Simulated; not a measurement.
# Strain response of CoTe2

These are results of DFT PBE, scalar-relativistic, plane waves, PAW, not measurements. Settings: 420 eV cutoff, 12×12×8 k-mesh, Gaussian smearing of 0.10 eV, no spin polarisation.

Starting point, cell and atoms relaxed:

```
Co Te
1.0
     3.78275    0.00000    0.00000
    -1.89137    3.27596    0.00000
     0.00000    0.00000    5.60948
Co Te
1 2
Cartesian
  0.0000 0.0000 0.0000
  1.8914 1.0920 4.2850
  0.0000 2.1840 1.3245
```

Deformation: c alone is stretched, the rest of the cell is held and the atoms relax, all within the symmetry that the strain leaves. Energies are extrapolated to zero smearing. Stress is positive in compression, on the Cartesian axes of the cell above.

A cell with an odd number of electrons and no spin polarisation is a metal by construction and may be lower with spin.

```tsv
strain (%)	ΔE (meV/atom)	a (Å)	b (Å)	c (Å)	σxx (GPa)	σyy (GPa)	σzz (GPa)
-6.0	15.7	3.783	3.783	5.273	2.05	2.05	3.84
-4.0	6.8	3.783	3.783	5.385	1.21	1.21	2.31
-2.0	1.9	3.783	3.783	5.497	0.53	0.53	1.11
+0.0	0.0	3.783	3.783	5.609	-0.04	-0.04	0.06
+2.0	0.6	3.783	3.783	5.722	-0.38	-0.38	-0.59
+4.0	3.1	3.783	3.783	5.834	-0.67	-0.67	-1.14
+6.0	7.1	3.783	3.783	5.946	-0.88	-0.88	-1.54
```

Wall time of the runs with 3 atoms in the input, where recorded: PBE single point, 11 s; PBE relaxation (6 runs), 20 to 28 s each. They ran on one thread (processor not recorded). The times give a sense of scale, and aren't a controlled comparison. The program was a development build.
